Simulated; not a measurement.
# How far is PAW off for EuMg$_{2}$Sb$_{2}$?

```
CELL_PARAMETERS angstrom
4.69500 0.00000 0.00000
-2.34750 4.06599 0.00000
0.00000 0.00000 7.72400
ATOMIC_POSITIONS crystal
Eu 0.00000 0.00000 0.00000
Mg 0.33333 0.66667 0.63080
Mg 0.66667 0.33333 0.36920
Sb 0.66667 0.33333 0.74710
Sb 0.33333 0.66667 0.25290
```

Atoms are numbered in the order listed.

The cell is COD entry 7222675, as deposited and not checked against the literature; nothing was relaxed.

Semilocal functionals without a Hubbard term describe localised f shells poorly; where the shell is localised, the real material differs.

Other magnetic orders may lie lower; this is the state that the run reached.

Spin–orbit coupling is left out, though it moves levels of the heavy atoms by tenths of an eV or more.

Methods: DFT, PBE, PAW with the program's default frozen-core files, scalar-relativistic; DFT, PBE, all-electron PAW with datasets made for the crystal, scalar-relativistic; DFT, PBE, all-electron LAPW, scalar-relativistic.

For PAW: a Γ-centred 7×7×4 k mesh, Fermi–Dirac smearing of 0.05 eV, cutoff 420 eV, spin-polarised from start moments Eu1 7 μB. The crystal-made all-electron datasets (AE datasets) take a cutoff of 260 eV at this cell. LAPW targets a basis error of 0.5 meV/atom. The runs share mesh, smearing and spin set-up. Plane-wave (PAW) pressures include the program's estimate of the Pulay term.

Stress and pressure are positive in compression.

Levels count from the Fermi level.

| quantity | PAW | AE datasets | LAPW |
| --- | --- | --- | --- |
| pressure (GPa) | 0.38 | 0.41 | 0.41 |
| stress xx (GPa) | 0.58 | 0.60 | 0.60 |
| stress zz (GPa) | -0.02 | 0.02 | 0.02 |
| force on Sb4, z (eV/Å) | 0.132 | 0.128 | 0.127 |
| moment of the cell (μB) | 6.999 | 6.999 | 6.999 |
| highest filled spin-up level at A (eV) | -0.136 | -0.138 | -0.138 |
| lowest empty spin-up level at A (eV) | 0.679 | 0.681 | 0.681 |
| highest filled spin-up level at Γ (eV) | -0.037 | -0.039 | -0.039 |
| lowest empty spin-up level at Γ (eV) | 0.012 | 0.009 | 0.009 |
| highest filled spin-up level at L (eV) | -0.170 | -0.172 | -0.172 |
| lowest empty spin-up level at L (eV) | 0.127 | 0.132 | 0.132 |

PAW's pressure differs from the LAPW value by -0.03 GPa. Datasets made for the crystal and LAPW share parts of one code, so their agreement isn't an independent check.

Run times: 3 timed runs behind this (inputs of 5 atoms) took 44 to 98 s of wall time each, on 2 threads (processor not recorded). The program was a development build.
